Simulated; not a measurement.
A first try at a single point of Fe3Ge, space group Pm-3m, using the DFT code, driven from Python.

The script, `scf_fe3ge.py`:
```python
# -*- coding: utf-8 -*-
"""Single point of Fe3Ge."""

import warnings

import dft
import numpy as np


def main():
    warnings.simplefilter("ignore", dft.DeckWarning)

    cell = (
        dft.Lattice.of([3.6605, 0.0, 0.0], [0.0, 3.6605, 0.0], [0.0, 0.0, 3.6605])
        .atom("Fe", [0.0, 0.5, 0.5])
        .atom("Fe", [0.5, 0.5, 0.0])
        .atom("Fe", [0.5, 0.0, 0.5])
        .atom("Ge", [0.0, 0.0, 0.0])
        .moments(Fe=3.5)
    )

    # the calculation
    setup = (
        cell.calculation()
        .functional("pbe")
        .kpoints(length=20)
        .occupations("Fermi-Dirac", width=100 * dft.meV)
        .basis(510)
        .pseudopotentials("paw")
        .density()
    )
    session = setup.session()
    planned = session.plan(threads=1)
    res = planned.execute()
    report = res.report

    n_atoms = len(report["lattice"]["sites"])
    print("F =", round(report["free_energy_ev"], 4), "eV for", n_atoms, "atoms")
    print("E(sigma -> 0) =", round(report["energy_sigma0_ev"], 4), "eV, TS =", round(report["entropy_ts_ev"], 5), "eV")
    print("closed by", report["closed_by"], "after", report["n_iterations"], "iterations")

    print("doubts on the final state:", report["published_state_doubts"] or "none")
    print("warnings:", sorted({n["data"]["kind"] for n in res.notices if n["data"].get("severity") in ("warning", "doubt")}) or "none")

    rho = res.density()
    total = sum(ch.density_e_per_ang3 for ch in rho.channels[:2]) if len(rho.channels) < 3 else rho.channels[0].density_e_per_ang3
    print("grid", rho.dims, "electrons", round(float(total.mean() * rho.cell_volume_ang3), 4))
    print(f"density range {total.min():.4f} to {total.max():.4f} e/A^3")
    print(np.array2string(total[:: max(rho.dims[0] // 8, 1), :: max(rho.dims[1] // 8, 1), 0], precision=3, suppress_small=True))


if __name__ == "__main__":
    main()
```

```console
$ python scf_fe3ge.py
Traceback (most recent call last):
  File "scf_fe3ge.py", line 53, in <module>
    main()
    ~~~~^^
  File "scf_fe3ge.py", line 32, in main
    session = setup.session()
  ...
dft.RefusalError: inconsistent input (magnetization.spin_polarized): false but per-atom `spin:`, `per_species`, `initial_magnetization`, `magnetic_field`, or `spin_locking` is set
$ echo $?
1
```
(Library frames cut from the traceback.)

What is wrong, and how is it mended?

The fault: starting moments are set with no spin treatment. Mended:

```diff
--- before
+++ after
@@ -28,2 +28,3 @@
         .basis(510)
+        .spin("collinear")
         .pseudopotentials("paw")
```

The mended script runs so:

```console
$ python scf_fe3ge.py
F = -17736.8748 eV for 4 atoms
E(sigma -> 0) = -17736.829 eV, TS = 0.09146 eV
closed by deck_thresholds after 13 iterations
doubts on the final state: none
warnings: none
grid (27, 27, 27) electrons 62.0
density range 0.1693 to 57.0823 e/A^3
[[57.082  9.458  0.691  0.269  0.177  0.177  0.269  0.691  9.458]
 [ 9.458  2.542  0.514  0.267  0.197  0.197  0.267  0.514  2.542]
 [ 0.691  0.514  0.35   0.294  0.354  0.354  0.294  0.35   0.514]
 [ 0.269  0.267  0.294  0.652  3.106  3.106  0.652  0.294  0.267]
 [ 0.177  0.197  0.354  3.106 20.407 20.407  3.106  0.354  0.197]
 [ 0.177  0.197  0.354  3.106 20.407 20.407  3.106  0.354  0.197]
 [ 0.269  0.267  0.294  0.652  3.106  3.106  0.652  0.294  0.267]
 [ 0.691  0.514  0.35   0.294  0.354  0.354  0.294  0.35   0.514]
 [ 9.458  2.542  0.514  0.267  0.197  0.197  0.267  0.514  2.542]]
```

Caveats:
- Total energies depend on the potentials; only differences at equal settings carry meaning. A total without «per atom» is that of the cell as typed.
- The magnetic order follows from the starting moments and needn't be the lowest.
- For a metal this k-point mesh is coarse: on a finer one energies can move by several to tens of meV an atom and pressures by half a GPa or more, differences at one mesh by less.
- Grid values close to the nuclei reflect the PAW or pseudopotential construction, not the all-electron fields.
- The structure comes from a database of computed cells and needn't be a stable or known phase.

(A comment or docstring line of the script was reworded after the run, the code is as it ran; lines on the test bed's own set-up are left out of the output.)
